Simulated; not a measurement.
## Sr3As2O8: ⁸⁷Sr NMR of the central transition

Cell: a computed structure from the Materials Project (it need not be an observed phase), taken as it stands.

Space group R-3m:H (No. 166); a = 5.5967, c = 20.0986 Å, γ = 120.00°.

| site | Wyckoff | site symmetry | x | y | z |
| --- | --- | --- | --- | --- | --- |
| Sr1 | 3a | -3m | 0.0000 | 0.0000 | 0.0000 |
| Sr2 | 6c | 3m | 0.0000 | 0.0000 | 0.2030 |
| As | 6c | 3m | 0.0000 | 0.0000 | 0.5937 |
| O6 | 18h | .m | 0.8346 | 0.1654 | 0.4345 |
| O8 | 6c | 3m | 0.0000 | 0.0000 | 0.6775 |

One atom of each set is listed; the run and its k-mesh use a cell of 13 atoms with edges of 7.44, 7.44, 7.44 Å.

Computed with an electronic-structure code: DFT, PBE, plane waves and PAW, scalar-relativistic, 420 eV cutoff, Γ-centred 5×5×5 k-points, Fermi–Dirac smearing 0.02 eV.

⁸⁷Sr has I = 9/2 and Q = 305.0 mb (Pyykkö 2018); at 23.5 T its Larmor frequency is ν₀ = 43.5 MHz. Only the quadrupole interaction is simulated: positions count from each site's isotropic chemical shift, and shift anisotropy, dipolar and J coupling are left out.

Question: What does the ⁸⁷Sr spectrum (static powder) show for each site?

Answer: 

| site | first shell | C_Q (MHz) | η | P_Q (MHz) | δ_QIS (ppm) | breadth (kHz) |
| --- | --- | --- | --- | --- | --- | --- |
| Sr1 | 6 O at 2.61 Å | -80.4 | 0.00 | 80.4 | -4745 | 1075 |
| Sr2 | 10 O at 2.40–2.86 Å | -54.2 | 0.00 | 54.2 | -2158 | 489 |

δ_QIS = −(ν_Q²/30ν₀²)[I(I+1) − 3/4](1 + η²/3) × 10⁶ ppm with ν_Q = 3|C_Q|/[2I(2I−1)]; it falls as 1/B₀² in ppm, and the breadth as 1/B₀ in kHz.

An axis of threefold or higher order runs through Sr1 and Sr2, so V_zz lies along it and η is zero.

The largest force is 0.4 eV/Å, so the atoms aren't at the calculated equilibrium and relaxing them would move these values. Without spin–orbit coupling (the program notes it for Sr) the gradients can shift by some per cent, and by up to a factor of two, as the program warns.

Hardware: 1 thread of AMD EPYC 9R45 (Zen 5) (x86_64; 90 cores open to the job, memory cap 2.5 GiB, no GPU), a shared host with a load of 0.5 a core. Wall time 8.2 s, CPU time 8 s, peak memory 0.7 GiB.
